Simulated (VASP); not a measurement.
# TiAl2 (Cmmm) in VASP: a series of runs, part 3 of 3

VASP 6.6.1.

**5. Single point, PBE**

This run uses another cell than the first one, of 15.97 Å³/atom, 0.993 times its volume.

Contents of INCAR:

```
  ALGO = Fast
  EDIFF = 1E-7
  ENCUT = 520
  GGA = PE
  ISIF = 2
  ISMEAR = 0
  LASPH = T
  LCHARG = T
  LELF = T
  LREAL = F
  LVHAR = T
  LWAVE = F
  NBANDS = 27
  NELM = 100
  PREC = Accurate
  SIGMA = 0.1
```

Contents of KPOINTS:

```
k-points
0
Gamma
  6 6 6
```

Contents of POSCAR:

```
TiAl2
1.0
    1.9652460820     -6.0764621754      0.0000000000
    1.9652460820      6.0764621754      0.0000000000
    0.0000000000      0.0000000000      4.0113098239
Ti Al
2 4
Direct
    0.6560870777      0.3439129223      0.0000000000
    0.3439129223      0.6560870777      0.0000000000
    0.0000000000      0.0000000000      0.0000000000
    0.8269355155      0.1730644845      0.5000000000
    0.1730644845      0.8269355155      0.5000000000
    0.5000000000      0.5000000000      0.5000000000
```

Potentials or basis: VASP PAW PBE potentials, release 64 (Ti_sv, Al).

Launch:

```bash
> cat potpaw_PBE.64/Ti_sv/POTCAR potpaw_PBE.64/Al/POTCAR > POTCAR
> mpirun -np 1 vasp_std > vasp.out
```

OUTCAR:

```text
EDIFF = 1E-7
   ENCUT = 520
   GGA = PE
   ISIF = 2
   ISMEAR = 0
   LASPH = T
   LREAL = F
   NELM = 100
   PREC = Accurate

 ion  position               nearest neighbor table
   1  0.656  0.344  0.000-   3 2.73   3 2.73   6 2.76   6 2.76   5 2.82   5 2.82   5 2.82   5 2.82
                             4 2.89   4 2.89
   2  0.344  0.656  0.000-   3 2.73   3 2.73   6 2.76   6 2.76   4 2.82   4 2.82   4 2.82   4 2.82
                             5 2.89   5 2.89
   3  0.000  0.000  0.000-   1 2.73   2 2.73   1 2.73   2 2.73   6 2.81   6 2.81   6 2.81   6 2.81
                             4 2.91   4 2.91   5 2.91   5 2.91
   4  0.827  0.173  0.500-   5 2.71   5 2.71   2 2.82   2 2.82   2 2.82   2 2.82   6 2.88   6 2.88
                             1 2.89   1 2.89   3 2.91   3 2.91
   5  0.173  0.827  0.500-   4 2.71   4 2.71   1 2.82   1 2.82   1 2.82   1 2.82   6 2.88   6 2.88
                             2 2.89   2 2.89   3 2.91   3 2.91
   6  0.500  0.500  0.500-   1 2.76   2 2.76   1 2.76   2 2.76   3 2.81   3 2.81   3 2.81   3 2.81
                             5 2.88   4 2.88   5 2.88   4 2.88

  LATTYP: Found a base centered orthorhombic cell.
 ALAT       =     3.9304921640
 B/A-ratio  =     3.0919599490
 C/A-ratio  =     1.0205617151

  Lattice vectors:

 A1 = (   1.9652460820,  -6.0764621754,   0.0000000000)
 A2 = (   1.9652460820,   6.0764621754,   0.0000000000)
 A3 = (   0.0000000000,   0.0000000000,   4.0113098239)

Analysis of symmetry for initial positions (statically):
=====================================================================
 Subroutine PRICEL returns:
 Original cell was already a primitive cell.

 Routine SETGRP: Setting up the symmetry group for a
 base centered orthorhombic supercell.

 Subroutine GETGRP returns: Found  8 space group operations
 (whereof  8 operations were pure point group operations)
 out of a pool of  8 trial point group operations.

The static configuration has the point symmetry D_2h.

Analysis of symmetry for dynamics (positions and initial velocities):
=====================================================================
[... 139 lines left out ...]
  volume/ion in A,a.u.               =      15.97       107.75
  Fermi-wavevector in a.u.,A,eV,Ry     =   1.181357  2.232440 18.988338  1.395603
  Thomas-Fermi vector in A             =   2.317632
   LORBIT       =      0    0 simple, 1 ext, 2 COOP (PROOUT), +10 PAW based schemes
   GGA     = PE    functional components
   LHFCALC =     F    Hartree Fock is set to
   AEXX    =    0.0000 exact exchange contribution
   IVDW    =     0    specifies the selected vdW correction
   LEPSILON=     F    determine dielectric tensor
   LRPA    =     F    only Hartree local field effects (RPA)
 non-spin polarized calculation
 RMM-DIIS sequential band-by-band and
 Gauss-broadening in eV      SIGMA  =   0.10
  energy-cutoff  :      520.00
  volume of cell :       95.80
 maximum number of plane-waves:      2616
   NGX = 23   NGY = 23   NGZ = 15

 number of electron      35.9999998 magnetization

 Free energy of the ion-electron system (eV)
  ---------------------------------------------------
  ext. energy  EPLUGINS =         0.00000000
  ---------------------------------------------------
  free energy    TOTEN  =       -33.21684527 eV

  energy without entropy =      -33.20024169  energy(sigma->0) =      -33.20854348

 E-fermi :   8.4798     XC(G=0): -10.8378

 val. band max:        8.4763777373   @ k =  -0.3333   0.1667   0.3333
 cond. band min:       8.4834938932   @ k =   0.5000   0.5000   0.3333
 fundamental gap:      0.0071161559
 Fermi energy:         8.4797870127

 k-point     1 :       0.0000    0.0000    0.0000
  band No.  band energies     occupation
      1     -48.2580      2.00000
      2     -48.2308      2.00000
      3     -24.6166      2.00000
      4     -24.5860      2.00000
      5     -24.5628      2.00000
      6     -24.5445      2.00000
[... 709 lines left out ...]
     26      12.0610      0.00000
     27      12.1898      0.00000

 [... further k-points ...]
[... 5 lines left out ...]
  --------------------------------------------------------------------------------------
  -------------------------------------------------------------------------------------
  Total       -0.0206335     -0.0163193      0.0005617     -0.0000000      0.0000000      0.0000000
  in kB       -0.3450642     -0.2729149      0.0093930     -0.0000000      0.0000000      0.0000000
  external PRESSURE =      -0.2028620 kB  Pullay stress =       0.0000000 kB

 VOLUME and BASIS-vectors are now :
 -----------------------------------------------------------------------------
  energy-cutoff  :      520.00
  volume of cell :       95.80
      direct lattice vectors                 reciprocal lattice vectors
     1.965246082 -6.076462175  0.000000000     0.254421064 -0.082284722  0.000000000
     1.965246082  6.076462175  0.000000000     0.254421064  0.082284722  0.000000000
     0.000000000  0.000000000  4.011309824     0.000000000  0.000000000  0.249295129

 POSITION                                       TOTAL-FORCE (eV/Angst)
 -----------------------------------------------------------------------------------
      1.96525     -1.89691      0.00000         0.000000     -0.012399     -0.000000
      1.96525      1.89691      0.00000         0.000000      0.012399      0.000000
      0.00000      0.00000      0.00000         0.000000      0.000000      0.000000
      1.96525     -3.97322      2.00565         0.000000     -0.025037      0.000000
      1.96525      3.97322      2.00565         0.000000      0.025037      0.000000
      1.96525      0.00000      2.00565         0.000000     -0.000000      0.000000
 -----------------------------------------------------------------------------------
    total drift:                                0.000000     -0.000000      0.000000

  FREE ENERGIE OF THE ION-ELECTRON SYSTEM (eV)
  ---------------------------------------------------
  free  energy   TOTEN  =       -33.2168452717 eV

  energy  without entropy=      -33.2002416933  energy(sigma->0) =      -33.20854348
```

stdout:

```text
POSCAR found type information on POSCAR TiAl
[... 40 lines left out ...]
 num prob  num prob  num prob  num prob  num prob  num prob  num prob  num prob  num prob  num prob  num prob  num prob RMM:  43    -0.332168406815E+02    0.48269E-06    0.22868E-06  2674   0.334E-03    0.206E-04
 num prob  num prob  num prob  num prob  num prob  num prob  num prob  num prob  num prob  num prob  num prob  num prob  num prob  num prob  num prob  num prob  num prob  num prob RMM:  44    -0.332168453192E+02   -0.46377E-05   -0.48706E-05  2720   0.326E-03    0.199E-04
 num prob  num prob  num prob  num prob  num prob  num prob  num prob WARNING in EDDRMM: call to ZHEGV failed, returncode =   8  4     12
 num prob RMM:  45    -0.332168452717E+02    0.47464E-07   -0.16901E-07  2680   0.309E-03
```

Wall time 6.1 min (1 thread of Intel Xeon 6975P-C (Granite Rapids), shared host); peak memory 0.32 GiB.

What came out:

```yaml
Free_energy: -33.2168 eV
Pressure: 0.0 GPa
Largest_force: 0.025 eV/Å
Band_gap_on_the_k_mesh: none (metal or under the smearing width)
```

Forces on the atoms (eV/Å):
```
Ti   0.000 -0.012  0.000
Ti   0.000  0.012  0.000
Al   0.000  0.000  0.000
Al   0.000 -0.025  0.000
Al   0.000  0.025  0.000
Al   0.000  0.000  0.000
```

Levels at points of the mesh, in eV from the Fermi level:
```csv
k point,band 16,band 17,band 18,band 19,band 20,band 21
"(0.00, 0.00, 0.00)",-0.74,-0.54,-0.47,0.36,0.55,0.83
"(0.50, 0.00, 0.00)",-1.27,-0.96,-0.30,0.80,1.15,1.28
"(0.50, 0.50, 0.00)",-1.26,-0.72,-0.55,0.23,1.15,1.19
"(0.00, 0.00, 0.50)",-0.82,-0.21,0.07,0.55,1.01,1.10
"(0.50, 0.00, 0.50)",-1.75,-1.49,-1.13,-0.57,1.22,1.26
"(0.50, 0.50, 0.50)",-0.83,0.07,0.75,0.91,1.32,1.42
```

**6. Relaxation of cell and atoms, PBE**

Contents of INCAR:

```
SYSTEM = TiAl2
  PREC = Accurate
  ENCUT = 600
  EDIFF = 1E-6
  ISMEAR = 0
  SIGMA = 0.1
  LREAL = .False.
  LASPH = .True.
  NELM = 100
  ALGO = Fast
  ISIF = 3
  LWAVE = .False.
  LCHARG = .False.
  GGA = PE
  IBRION = 2
  NSW = 100
  EDIFFG = -0.05
```

Contents of KPOINTS:

```
Automatic mesh
0
Gamma
  6 6 6
  0 0 0
```

Contents of POSCAR:

```
TiAl2
1.0
    1.9795500000     -6.0472000000      0.0000000000
    1.9795500000      6.0472000000      0.0000000000
    0.0000000000      0.0000000000      4.0315000000
Ti Al
2 4
Direct
    0.6490000000      0.3510000000      0.0000000000
    0.3510000000      0.6490000000      0.0000000000
    0.0000000000      0.0000000000      0.0000000000
    0.8240000000      0.1760000000      0.5000000000
    0.1760000000      0.8240000000      0.5000000000
    0.5000000000      0.5000000000      0.5000000000
```

Potentials or basis: VASP PAW PBE potentials, release 64 (Ti_sv, Al).

Launch:

```bash
> cat potpaw_PBE.64/Ti_sv/POTCAR potpaw_PBE.64/Al/POTCAR > POTCAR
> mpirun -np 1 vasp_std > vasp.out
```

It took 29 min on 1 thread of Intel Xeon 6975P-C (Granite Rapids), shared host; peak memory 0.4 GiB.

Results (log left out):

* Free energy: -33.2176 eV
* Relaxed volume: 15.96 Å³/atom
* Relaxed cell: a = 6.378 Å, b = 6.378 Å, c = 4.017 Å, α = 90.00°, β = 90.00°, γ = 144.12°
* Space group after relaxing (to 0.05 Å): Cmmm (No. 65)
* Energy gained by relaxing: 14.9 meV/atom
* Ionic steps: 6
* Pressure after relaxing: 0.0 GPa
* Largest force after relaxing: 0.015 eV/Å
* Band gap on the k mesh: none (metal or under the smearing width)

Forces in eV/Å, atoms in the order of the input:
```
Ti   0.000  0.013  0.000
Ti   0.000 -0.013  0.000
Al   0.000  0.000  0.000
Al   0.000 -0.015  0.000
Al   0.000  0.015  0.000
Al   0.000  0.000  0.000
```

Stress tensor (GPa, compression positive):
```
 0.01  0.00  0.00
 0.00  0.15  0.00
 0.00  0.00 -0.13
```

The path:
| step | energy change (eV) | largest force (eV/Å) | pressure (GPa) | volume (Å³) |
| --- | --- | --- | --- | --- |
| 1 | 0.0000 | 0.8728 | -0.04 | 96.52 |
| 2 | -0.0648 | 0.4063 | -0.45 | 96.45 |
| 3 | -0.0798 | 0.1377 | -0.61 | 96.40 |
| 4 | -0.0866 | 0.1013 | 0.45 | 95.41 |
| 5 | -0.0867 | 0.0947 | 0.65 | 95.24 |
| 6 | -0.0895 | 0.0146 | 0.01 | 95.77 |

Final structure:
```xyz
6
Lattice="1.9644 -6.0682 0.0000 1.9644 6.0682 0.0000 0.0000 0.0000 4.0169" Properties=species:S:1:pos:R:3 pbc="T T T"
Ti    1.9644   -1.8974    0.0000
Ti    1.9644    1.8974    4.0169
Al    1.9644   -6.0682    4.0169
Al    1.9644   -3.9698    2.0085
Al    1.9644    3.9698    2.0085
Al    1.9644    0.0000    2.0085
```

Levels at points of the mesh, in eV from the Fermi level:
| k point | band 15 | band 16 | band 17 | band 18 | band 19 | band 20 | band 21 | band 22 |
| --- | --- | --- | --- | --- | --- | --- | --- | --- |
| (0.00, 0.00, 0.00) | -1.60 | -0.76 | -0.54 | -0.46 | 0.36 | 0.53 | 0.82 | 0.97 |
| (0.50, 0.00, 0.00) | -1.66 | -1.28 | -0.96 | -0.31 | 0.80 | 1.13 | 1.27 | 1.44 |
| (0.50, 0.50, 0.00) | -1.74 | -1.25 | -0.73 | -0.55 | 0.22 | 1.18 | 1.19 | 1.56 |
| (0.00, 0.00, 0.50) | -1.53 | -0.81 | -0.21 | 0.07 | 0.56 | 0.99 | 1.10 | 1.33 |
| (0.50, 0.00, 0.50) | -2.44 | -1.75 | -1.49 | -1.12 | -0.56 | 1.21 | 1.26 | 1.31 |
| (0.50, 0.50, 0.50) | -1.95 | -0.84 | 0.08 | 0.78 | 0.90 | 1.34 | 1.42 | 1.74 |

Caveat: the relaxation stopped at a loose force limit of 0.05 eV/Å, so its end isn't a converged minimum.

**7. The runs side by side**

| task | potentials or basis | cell | k mesh | cutoff (eV) | dipole correction | mesh quality | gap on the mesh (eV) | pressure (GPa) | largest force (eV/Å) |
| --- | --- | --- | --- | --- | --- | --- | --- | --- | --- |
| single point | VASP PAW PBE potentials, release 64 (Ti_sv, Al) | Cmmm, 16.09 Å³/atom | 6 × 6 × 4 | 520 | no | coarse | none | 0.0 | 0.97 |
| single point | VASP PAW PBE potentials, release 64 (Ti_sv, Al) | Cmmm, 15.96 Å³/atom | 10 × 10 × 10 | 520 | no | not flagged | none | 0.0 | 0.01 |
| single point | VASP PAW PBE potentials, release 64 (Al, Ti_sv) | clean slab, lower half held | 7 × 7 × 1 | 520 | yes | not flagged | none | - | 0.33 |
| single point | VASP PAW PBE potentials, release 64 (Ti_sv, Al) | Cmmm, 15.97 Å³/atom | 6 × 6 × 6 | 520 | no | not flagged | none | 0.0 | 0.03 |
| relaxation of cell and atoms | VASP PAW PBE potentials, release 64 (Ti_sv, Al) | relaxed | 6 × 6 × 6 | 600 | no | not flagged | none | 0.0 | 0.01 |

Alike in all rows: level PBE; no spin polarisation; smearing gaussian 0.1 eV.

Caveats: some runs use coarse meshes; the relaxation stopped at a loose force limit of 0.05 eV/Å, so its end isn't a converged minimum (some runs).

Absolute energies hang on the potentials; compare differences alone.
